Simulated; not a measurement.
# From the elastic tensor of ScCu to moduli and sound speeds

These are results of DFT PBE, scalar-relativistic, plane waves, PAW, not measurements. Plane waves to 420 eV; Γ-centred k mesh 20×20×20; Fermi-Dirac smearing of 0.15 eV. No spin polarisation.

Space group Pm-3m (No. 221), cubic, a = 3.261 Å. Sc has 8 Cu at 2.82 Å and 6 Sc at 3.26 Å; Cu is surrounded by 8 Sc at 2.82 Å and 6 Cu at 3.26 Å.

It was relaxed at this level from a cell as deposited in COD. In a metal, frequencies and elastic constants depend on the k mesh and the smearing, soft modes and shear constants most.

Relaxed-ion constants (GPa, on the Cartesian axes of the calculation):
C11 = 127.6, C12 = 67.4, C13 = 67.4, C22 = 127.6, C23 = 67.4, C33 = 127.6, C44 = 48.2, C55 = 48.2, C66 = 48.2 GPa; the others vanish.

Density 5.195 g/cm³; 2 atoms in 34.68 Å³.

With S = C⁻¹: B_V = (C11+C22+C33+2(C12+C13+C23))/9, G_V = (C11+C22+C33−C12−C13−C23+3(C44+C55+C66))/15, 1/B_R = S11+S22+S33+2(S12+S13+S23), 15/G_R = 4(S11+S22+S33−S12−S13−S23)+3(S44+S55+S66); Hill is their mean. Then v_l = √((B+4G/3)/ρ), v_t = √(G/ρ), v_m = [(2/v_t³+1/v_l³)/3]^(−1/3) and Θ = (ħ/k_B)·v_m·(6π²n/V)^(1/3) for n atoms in the volume V; E = 9BG/(3B+G), ν = (3B−2G)/(2(3B+G)) and A^U = 5G_V/G_R + B_V/B_R − 6.

* Bulk modulus, Voigt / Reuss / Hill: 87.5 / 87.5 / 87.5 GPa
* Shear modulus, Voigt / Reuss / Hill: 41.0 / 38.9 / 39.9 GPa
* Young's modulus: 104 GPa
* Poisson ratio: 0.302
* Pugh ratio B/G: 2.19 (over 1.75, the rule of thumb for ductile)
* Universal anisotropy index: 0.27
* Longitudinal and transverse sound speeds: 5204 and 2772 m/s
* Debye temperature from the mean sound speed: 356 K

The PBE elastic-constant run behind this (2 atoms in its input) took 4.5 min of wall time on one thread of AMD EPYC 7R43 (Zen 3), with a peak memory of 1 GiB. The command was `dft run input.yaml --threads 1 --pin off --max-ram 2560MiB --backend cpu --events-out ev --progress --plain --runs-dir out`. The host was shared, so the time is rough. The program was a development build.
